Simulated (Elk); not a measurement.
# TaP: equation of state with PBEsol+D3

TaP:

```
CELL_PARAMETERS angstrom
-1.66500 1.66500 5.69500
1.66500 -1.66500 5.69500
1.66500 1.66500 -5.69500
ATOMIC_POSITIONS crystal
Ta 0.75000 0.25000 0.50000
Ta 0.00000 0.00000 0.00000
P 0.25000 0.75000 0.50000
P 0.50000 0.50000 0.00000
```

Measurements of this composition are mostly on another form, of space group No. 109.

* Program: Elk 11.2.3 (patched build)
* Task: equation of state
* Functional: PBEsol
* Dispersion: D3
* Potentials or basis: APW+lo converged
* rgkmax: 10
* k mesh: 9 × 9 × 9
* Occupations: fermi-dirac, width 0.05 eV
* Spin: no spin polarisation

The equilibrium volume is 16.46 Å³/atom. The bulk modulus at fixed shape and positions is 180 GPa. The pressure derivative of the bulk modulus is 4.1.

Energy against volume, from the lowest point:
| volume (Å³/atom) | energy (meV/atom) |
| --- | --- |
| 14.841 | 106.61 |
| 15.156 | 66.66 |
| 15.472 | 36.94 |
| 15.788 | 16.50 |
| 16.104 | 4.45 |
| 16.419 | 0.00 |
| 16.735 | 2.45 |

It took 59 min on 4 threads of Arm Neoverse V1, with other jobs on the host.

Caveat: the cell was scaled at fixed shape and fractional positions, which overstates the stiffness of a crystal with free parameters, most of all of layers and chains. The run has no spin-orbit coupling, so splittings on Ta are missing.
